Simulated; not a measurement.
Relax this structure to zero stress and force, keeping its symmetry:

```yaml
crystal:
  lattice:
    - [5.43689, 0.00000, 0.00000]
    - [-2.71845, 4.70849, 0.00000]
    - [0.00000, 0.00000, 3.15026]
  atoms:
    - { symbol: Y, position: [0.00000, 0.00000, 0.00000] }
    - { symbol: B, position: [0.66667, 0.33333, 0.00000] }
    - { symbol: B, position: [0.33333, 0.66667, 0.00000] }
    - { symbol: Ir, position: [0.50000, 0.00000, 0.50000] }
    - { symbol: Ir, position: [0.00000, 0.50000, 0.50000] }
    - { symbol: Ir, position: [0.50000, 0.50000, 0.50000] }
```

All numbers below come from DFT PBE, scalar-relativistic, plane waves, PAW.

Settings: cutoff 420 eV, Γ-centred mesh 12×12×12 on the computed 6-atom cell, Gaussian smearing of 0.10 eV; no spin polarisation.

**Question.** What does it relax to?

**Answer.** The volume rises by 0.12 Å³/atom to 13.56 Å³/atom, and the energy falls by 0.9 meV/atom. Final structure:
```cif
data_structure
_symmetry_space_group_name_H-M 'P6/mmm'
_symmetry_Int_Tables_number 191
_cell_length_a 5.4603
_cell_length_b 5.4603
_cell_length_c 3.1506
_cell_angle_alpha 90.000
_cell_angle_beta 90.000
_cell_angle_gamma 120.000
_cell_volume 81.35
loop_
_atom_site_label
_atom_site_type_symbol
_atom_site_symmetry_multiplicity
_atom_site_Wyckoff_symbol
_atom_site_fract_x
_atom_site_fract_y
_atom_site_fract_z
_atom_site_occupancy
Y1 Y 1 a 0.00000 0.00000 0.00000 1
B1 B 2 c 0.66667 0.33333 0.00000 1
Ir1 Ir 3 g 0.50000 0.00000 0.50000 1
```

Spin–orbit coupling is left out, which can shift energies with elements as heavy as these.

Cost: 1 run of about 2.1 core-minutes, on Arm Neoverse V1 (shared hosts).